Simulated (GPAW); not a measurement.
# DyZn (Pm-3m) in GPAW: single point with PBE

Aim: the single point of DyZn with PBE.

Everything below comes from runs of GPAW 26.7.0. Logs are shortened: lines on timing, memory, paths and dates and some standing lists are left out, and cuts for length are marked. The log counts tension as positive stress, the text compression.

### 1 Starting point

It takes space group Pm-3m (No. 221, cubic). The conventional cell has a = 3.545 Å, b = 3.545 Å, c = 3.545 Å, α = 90.00°, β = 90.00°, γ = 90.00°. Dy (site symmetry m-3m) has 8 Zn at 3.07 Å as nearest neighbours. Zn (site symmetry m-3m) is surrounded by 8 Dy at 3.07 Å.

The cell comes from a database or a generator and needn't be the stable form of this composition.

### 2 Single point, PBE, collinear spin, ferromagnetic start

Contents of run.py:

```python
from ase import Atoms
from ase.dft.bandgap import bandgap
from ase.io import write
from ase.units import GPa
from gpaw import GPAW, PW

atoms = Atoms(['Dy', 'Zn'],
              cell=[[3.54500656, 0.0, 0.0],
                    [0.0, 3.54500656, 0.0],
                    [0.0, 0.0, 3.54500656]],
              scaled_positions=[[0.0, 0.0, 0.0],
                                [0.5, 0.5, 0.5]],
              pbc=True)
atoms.set_initial_magnetic_moments([6.5, 0.0])

calc = GPAW(mode=PW(800),
            xc='PBE',
            kpts={'size': (8, 8, 8), 'gamma': True},
            occupations={'name': 'fermi-dirac', 'width': 0.05},
            nbands=30,
            convergence={'density': 1e-05, 'energy': 1e-05},
            maxiter=150,
            txt='gpaw.txt')
atoms.calc = calc
energy = atoms.get_potential_energy()
forces = atoms.get_forces()
stress = atoms.get_stress()
calc.write('gs.gpw')
write('result.traj', atoms)
print(f'Energy: {energy:.6f} eV')
print('Forces (eV/A):')
print(forces.round(4))
print('Stress (GPa):', (stress / GPa).round(3))
print('Moments:', calc.get_magnetic_moments().round(3))
print('Fermi level:', round(calc.get_fermi_level(), 4), 'eV')
print(f'Gap: {bandgap(calc)[0]:.4f} eV, direct: {bandgap(calc, direct=True)[0]:.4f} eV')
```

Potentials or basis: GPAW PAW data sets (gpaw-data 1.2.1), pw.

Started as:

```
OMP_NUM_THREADS=1 python run.py
```

gpaw.txt:

```text
__  _  _
 | _ |_)|_||  |
 |__||  | ||/\| - 26.7.0

Input parameters:
  mode=PW(ecut=800.0),
  convergence={'density': 1e-05, 'energy': 1e-05},
  kpts=MonkhorstPack(size=(8, 8, 8), gamma=True),
  maxiter=150,
  nbands=30,
  occupations=Occupations(name='fermi-dirac', width=0.05),
  xc=XC(name='PBE')

Diagonalizing LCAO Hamiltonian
Converting LCAO to pw mode
   .--------.
  /|        |
 * |        |
 | |  Zn    |
 | .--------.
 |/        /
 Dy-------*

Atoms  # Å, Bohr magnetons
|   | symbol |        x |        y |        z |    initial magnetic moments |
|---|--------|----------|----------|----------|-----------------------------|
| 0 |     Dy | 0.000000 | 0.000000 | 0.000000 | ( 0.0000,  0.0000,  6.5000) |
| 1 |     Zn | 1.772503 | 1.772503 | 1.772503 | ( 0.0000,  0.0000,  0.0000) |

Unit cell  # Å
| periodic |        x |        y |        z |  lengths |    angles |
|----------|----------|----------|----------|----------|-----------|
|      yes | 3.545007 | 0.000000 | 0.000000 | 3.545007 | 90.000000 |
|      yes | 0.000000 | 3.545007 | 0.000000 | 3.545007 | 90.000000 |
|      yes | 0.000000 | 0.000000 | 3.545007 | 3.545007 | 90.000000 |

Number of symmetries: 48
Symmetry operations  # r_c * U_cc + t_c -> r_c
|    | kind |            matrix            |
|----|------|------------------------------|
|  0 |  E   |  1, 0, 0,  0, 1, 0,  0, 0, 1 |
|  1 |  σ   |  1, 0, 0,  0, 1, 0,  0, 0,-1 |
|  2 |  σ   |  1, 0, 0,  0, 0, 1,  0, 1, 0 |
|  3 |  C4  |  1, 0, 0,  0, 0, 1,  0,-1, 0 |
|  4 |  C4  |  1, 0, 0,  0, 0,-1,  0, 1, 0 |
|  5 |  σ   |  1, 0, 0,  0, 0,-1,  0,-1, 0 |
|  6 |  σ   |  1, 0, 0,  0,-1, 0,  0, 0, 1 |
|  7 |  C2  |  1, 0, 0,  0,-1, 0,  0, 0,-1 |
|  8 |  σ   |  0, 1, 0,  1, 0, 0,  0, 0, 1 |
|  9 |  C2  |  0, 1, 0,  1, 0, 0,  0, 0,-1 |
| 10 |  C3  |  0, 1, 0,  0, 0, 1,  1, 0, 0 |
| 11 |  S6  |  0, 1, 0,  0, 0, 1, -1, 0, 0 |
| 12 |  S6  |  0, 1, 0,  0, 0,-1,  1, 0, 0 |
| 13 |  C3  |  0, 1, 0,  0, 0,-1, -1, 0, 0 |
| 14 |  C4  |  0, 1, 0, -1, 0, 0,  0, 0, 1 |
| 15 |  S4  |  0, 1, 0, -1, 0, 0,  0, 0,-1 |
| 16 |  C3  |  0, 0, 1,  1, 0, 0,  0, 1, 0 |
| 17 |  S6  |  0, 0, 1,  1, 0, 0,  0,-1, 0 |
| 18 |  σ   |  0, 0, 1,  0, 1, 0,  1, 0, 0 |
| 19 |  C4  |  0, 0, 1,  0, 1, 0, -1, 0, 0 |
| 20 |  C2  |  0, 0, 1,  0,-1, 0,  1, 0, 0 |
| 21 |  S4  |  0, 0, 1,  0,-1, 0, -1, 0, 0 |
| 22 |  S6  |  0, 0, 1, -1, 0, 0,  0, 1, 0 |
| 23 |  C3  |  0, 0, 1, -1, 0, 0,  0,-1, 0 |
| 24 |  S6  |  0, 0,-1,  1, 0, 0,  0, 1, 0 |
| 25 |  C3  |  0, 0,-1,  1, 0, 0,  0,-1, 0 |
| 26 |  C4  |  0, 0,-1,  0, 1, 0,  1, 0, 0 |
| 27 |  σ   |  0, 0,-1,  0, 1, 0, -1, 0, 0 |
| 28 |  S4  |  0, 0,-1,  0,-1, 0,  1, 0, 0 |
| 29 |  C2  |  0, 0,-1,  0,-1, 0, -1, 0, 0 |
| 30 |  C3  |  0, 0,-1, -1, 0, 0,  0, 1, 0 |
[... 139 lines left out ...]

poisson solver:
  ecut: 6400.0  # eV

xc functional:
  name: PBE with 2 nearest neighbor stencil

convergence criteria:
- Maximum integral of absolute [dens]ity change: 1e-05 electrons / valence electron
- Maximum [total energy] change in last 3 cyles: 1e-05 eV / valence electron
- Maximum integral of absolute [eigenst]ate change: 4e-08 eV^2 / valence electron
maximum number of iterations: 150

SCF iterations
|iter     | |      energy | eigst |  dens |  magmom |
|---------|-|-------------|-------|-------|---------|
|iter:   1| |  -98.711346 | +0.57 |       |  +6.0937|
|iter:   2| |  -45.161252 | -0.54 | -0.26 |  +5.8297|
|iter:   3| |  -93.961476 | +0.51 | -0.29 |  +4.3224|
|iter:   4| |   -7.436061 | +0.79 | -0.13 |  +4.4600|
|iter:   5| |   -7.680107 | -1.72 | -1.17 |  +4.4327|
|iter:   6| |   -7.394592 | -2.78 | -0.88 |  +4.5165|
|iter:   7| |   -7.251704 | -1.88 | -1.02 |  +4.7182|
|iter:   8| |   -7.247998 | -2.24 | -1.32 |  +4.7777|
|iter:   9| |   -7.363606 | -1.96 | -1.22 |  +4.9822|
|iter:  10| |   -7.249618 | -2.33 | -1.22 |  +4.8601|
|iter:  11| |   -7.354239 | -2.32 | -1.41 |  +4.9617|
|iter:  12| |   -7.217743 | -2.62 | -1.24 |  +4.8728|
|iter:  13| |   -7.214258 | -3.66 | -1.86 |  +4.8564|
|iter:  14| |   -7.215101 | -4.56 | -2.15 |  +4.8116|
|iter:  15| |   -7.217667 | -4.12 | -2.29 |  +4.6862|
|iter:  16| |   -7.217579 | -5.94 | -2.83 |  +4.6897|
|iter:  17| |   -7.217860c| -5.21 | -3.28 |  +4.6696|
|iter:  18| |   -7.217926 | -6.19 | -3.73 |  +4.6655|
|iter:  19| |   -7.217958c| -7.27 | -3.78 |  +4.6650|
|iter:  20| |   -7.217983c| -7.11 | -3.99 |  +4.6639|
|iter:  21| |   -7.217987c| -8.27c| -4.48 |  +4.6643|
|iter:  22| |   -7.217987c| -8.10c| -4.49 |  +4.6641|
|iter:  23| |   -7.217985c| -7.50c| -4.73 |  +4.6643|
|iter:  24| |   -7.217985c| -8.42c| -5.54c|  +4.6643|

Converged in 24 steps
Energy contributions relative to reference atoms: (reference = -379675.781007)

Energy contributions:
  Kinetic:         -55.801312
  Coulomb:          52.084461
  Zero:              1.169864
  External:          0.000000
  Xc:               -4.588000
  Entropy:          -0.165995
  Spinorbit:         0.000000
  ----------------------------
  Free energy:      -7.300983
  Extrapolated:     -7.217985

dipole moment: (-18.716928, -18.716928, -18.716928)  # |e|*Ang

Total magnetic moment: (0.000000, 0.000000, 4.664300)

Local magnetic moments
|        x |        y |         z |
|----------|----------|-----------|
| 0.000000 | 0.000000 |  4.596975 |  # Dy   0
| 0.000000 | 0.000000 | -0.014809 |  # Zn   1

Fermi level: 8.282
Eigenvalues  # (at kpt = [0.000, 0.000, 0.000])
| band index |      eig [eV] | occ [0-1] |      eig [eV] | occ [0-1] |
|------------|---------------|-----------|---------------|-----------|
|          0 |       -38.817 |     1.000 |       -36.784 |     1.000 |
|        ... |               |           |               |           |
|          6 |         1.086 |     1.000 |         1.085 |     1.000 |
|          7 |         1.304 |     1.000 |         1.300 |     1.000 |
|          8 |         1.304 |     1.000 |         1.300 |     1.000 |
|          9 |         1.304 |     1.000 |         1.300 |     1.000 |
|         10 |         4.798 |     1.000 |         8.284 |     0.488 |
|         11 |         4.798 |     1.000 |         8.284 |     0.488 |
|         12 |         4.798 |     1.000 |         8.284 |     0.488 |
|         13 |         4.838 |     1.000 |         8.293 |     0.444 |
|         14 |         4.838 |     1.000 |         8.293 |     0.444 |
|         15 |         4.838 |     1.000 |         8.293 |     0.444 |
|         16 |         4.850 |     1.000 |         8.403 |     0.082 |
|         17 |         8.353 |     0.194 |         8.727 |     0.000 |
|         18 |         8.353 |     0.194 |         8.727 |     0.000 |
|         19 |        13.296 |     0.000 |        13.511 |     0.000 |
|         20 |        13.296 |     0.000 |        13.511 |     0.000 |
|        ... |               |           |               |           |
|         29 |        23.143 |     0.000 |        23.372 |     0.000 |

No gap
No difference between direct/indirect transitions

Forces  # eV/Ang
|       x |       y |       z |
|---------|---------|---------|
| 0.00000 | 0.00000 | 0.00000 |  # Dy   0
| 0.00000 | 0.00000 | 0.00000 |  # Zn   1

Stress tensor  # eV/Ang^3
|         x |         y |         z |
|-----------|-----------|-----------|
| -0.015222 |  0.000000 |  0.000000 |
|  0.000000 | -0.015222 |  0.000000 |
|  0.000000 |  0.000000 | -0.015222 |

# Writing to gs.gpw (mode='')
```

It took 2.6 min on 1 thread of Arm Neoverse V2, shared host; peak memory 0.28 GiB.

Results:

```
Free energy            : -7.3010 eV
Pressure               : 2.4 GPa
Band gap on the k mesh : none (metal or under the smearing width)
Net moment             : 4.66 μB per cell
Site moments           : Dy +4.60; Zn -0.01 μB
```

Caveat: one-centre terms of the f shell are cut off; the magnetic or orbital state may not be the lowest; spin-orbit coupling is left out, which moves the levels of the heavy elements; without U or exact exchange the f levels are misplaced, which can close gaps and shift moments and volumes. The state reached can hang on the start; a lower one may exist.
